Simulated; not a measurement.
**Trial structures of NaI**

NaI was placed in 10 structures, taken from a database of computed structures, borrowed from other compounds or built from prototypes, and relaxed with PBEsol and then r2SCAN+rVV10, symmetry kept. Energies are static, from a final single point; gaps are the least over its mesh and special points. Computed values for non-magnetic cells; some structures come from databases, others from prototypes and may be hypothetical.

| start | ends in | volume (Å³/atom) | energy, r2SCAN+rVV10 (meV/atom) | gap, r2SCAN+rVV10 (eV) | shaken (PBEsol) |
| --- | --- | --- | --- | --- | --- |
| InSe type (No. 12) | Cmcm | 34.80 | 71 | 3.90 | falls 57 meV |
| CsCl type (No. 221) | Pm-3m | 32.04 | 172 | 3.04 | falls 139 meV |
| zincblende | F-43m | 43.30 | 116 | 4.35 | returns (8 atoms) |
| FeSi type (No. 198) | Fm-3m | 32.78 | 0 | 4.46 | returns (8 atoms) |
| BN type (No. 160) | F-43m | 43.31 | 116 | 4.35 | returns (8 atoms) |
| rocksalt | Fm-3m | 32.76 | 0 | 4.46 | returns (8 atoms) |
| TlCl type (No. 63) | Cmcm | 34.80 | 71 | 3.90 | falls 57 meV |
| HgF type (No. 139) | I4/mmm | 38.81 | 94 | 4.06 | distorts, same energy |
| CsCl type | Pm-3m | 32.04 | 172 | 3.04 | falls 139 meV |
| database cell Fm-3m (2 atoms) | Fm-3m | 32.76 | 0 | 4.46 | returns (8 atoms) |

Energies count from the lowest cell; the last column tells what a randomly displaced small cell does when relaxed without symmetry, which tests only the distortions that fit it.

Of the symmetric cells the lowest is the one started from rocksalt, which ends in Fm-3m (No. 225), 71 meV an atom below the next (TlCl type (No. 63)). With PBEsol some shaken cells land within 15 meV an atom of the lowest symmetric one. Other structures, not tried here, could lie lower.

The start from database cell Fm-3m (2 atoms), FeSi type (No. 198) relaxes into the same structure as rocksalt. The start from InSe type (No. 12) relaxes into the same structure as TlCl type (No. 63). The start from BN type (No. 160) relaxes into the same structure as zincblende. The start from CsCl type (No. 221) relaxes into the same structure as CsCl type. The cells shaken are PBEsol's, whose volumes can differ from those tabled by ten per cent. The falls are PBEsol's, in meV an atom on the shaken cell's own mesh; a cell that falls isn't a minimum, and its place in the table may change once it distorts.

The cells in order of energy (the first three):
- rocksalt: Fm-3m, 32.76 Å³ an atom. Na is surrounded by 6 I at 3.20 Å; I is surrounded by 6 Na at 3.20 Å.
- TlCl type (No. 63): Cmcm, 34.80 Å³ an atom. Na has 5 I at 3.15–3.17 Å; I has 5 Na at 3.15–3.17 Å.
- HgF type (No. 139): I4/mmm, 38.81 Å³ an atom. Na has 5 I at 3.15–3.16 Å; I has 5 Na at 3.15–3.16 Å.

The lowest symmetric cell:
```
CELL_PARAMETERS angstrom
0.00000 3.19964 3.19964
3.19964 0.00000 3.19964
3.19964 3.19964 0.00000
ATOMIC_POSITIONS crystal
Na 0.00000 0.00000 0.00000
I 0.50000 0.50000 0.50000
```

No spin-orbit coupling is included; it can move band edges with weight on the heavy atoms by tenths of an eV.

Wall times with 2 to 8 atoms in the input: r2SCAN+rVV10 single point (10 runs), 2.2 to 36 s each; r2SCAN+rVV10 relaxation (10 runs), 6.2 s to 3 min each; PBEsol relaxation (20 runs), 1.3 s to 16 min each. They ran on 2 to 4 threads of various AMD EPYC, Arm Neoverse and Intel Xeon processors. Launch command of the longest: `dft run input.yaml --threads 2 --pin off --max-ram 2211MiB --backend cpu --events-out ev --progress --plain --runs-dir out`. This isn't a like-for-like benchmark. The hosts were shared, so the times are rough. The program was a development build.
